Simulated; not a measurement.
Ba2CuTeO6: computed properties

Theory: DFT PBE+U, scalar-relativistic, plane waves, PAW.

Plane waves to 420 eV, a k mesh through Γ of 10×10×10 on the computed 10-atom cell and Gaussian smearing (0.02 eV); U_eff Cu 4.00 eV on the d shells (Löwdin-orthogonalised atomic orbitals); collinear spin from starting moments 0 0 0.68 0 0 0 0 0 0 0 μB.

The structure is relaxed at this level of theory with its symmetry kept. Whether it is the stable form of this composition wasn't checked.

```
Ba Cu Te O
1.0
    -2.81125    2.81125    4.50968
     2.81125   -2.81125    4.50968
     2.81125    2.81125   -4.50968
Ba Cu Te O
2 1 1 6
Direct
  0.75000 0.25000 0.50000
  0.25000 0.75000 0.50000
  0.00000 0.00000 0.00000
  0.50000 0.50000 0.00000
  0.21738 0.28810 0.50547
  0.28810 0.78262 0.07072
  0.78262 0.71190 0.49453
  0.71190 0.21738 0.92928
  0.28532 0.28532 0.00000
  0.71468 0.71468 0.00000
```

```
Space group                                                                                                                                 : I4/m (No. 87)
Volume per atom                                                                                                                             : 14.26 Å³
Kohn–Sham band gap                                                                                                                          : 0.44 eV, indirect from M to P
Löwdin character of the top 1 eV of the valence band                                                                                        : O 2p 92 %
Löwdin character of the lowest 1 eV of the conduction band                                                                                  : Cu 3d 54 %, O 2p 36 %
Electron masses at the edge by Cartesian direction of the standard setting (m_e; degenerate bands sorted by energy; no spin-orbit coupling) : x: 2.9; y: 2.9; z: 2.1
Hole masses at the edge by Cartesian direction of the standard setting (m_e; degenerate bands sorted by energy; no spin-orbit coupling)     : x: 1.3; y: 1.3; z: 2.2
Bader charges (e)                                                                                                                           : Ba (2 in the cell) 1.57, Cu (1 in the cell) 1.15, Te (1 in the cell) 3.11, O (4 in the cell) -1.22, O (2 in the cell) -1.25
Total moment                                                                                                                                : 1.00 μB per cell
Site moments (μB; atoms counted from 1 over the whole cell)                                                                                 : Cu (atom 3) 0.62, O (atom 5) 0.07, O (atom 6) 0.07, O (atom 7) 0.07, O (atom 8) 0.07
```

The state reached may not be the lowest one. Spin-orbit coupling is left out, which matters for the bands of heavy elements.

Only this magnetic start was tried.

Cost: 3 runs of about 20 core-minutes in all, on Arm Neoverse V1 (shared hosts).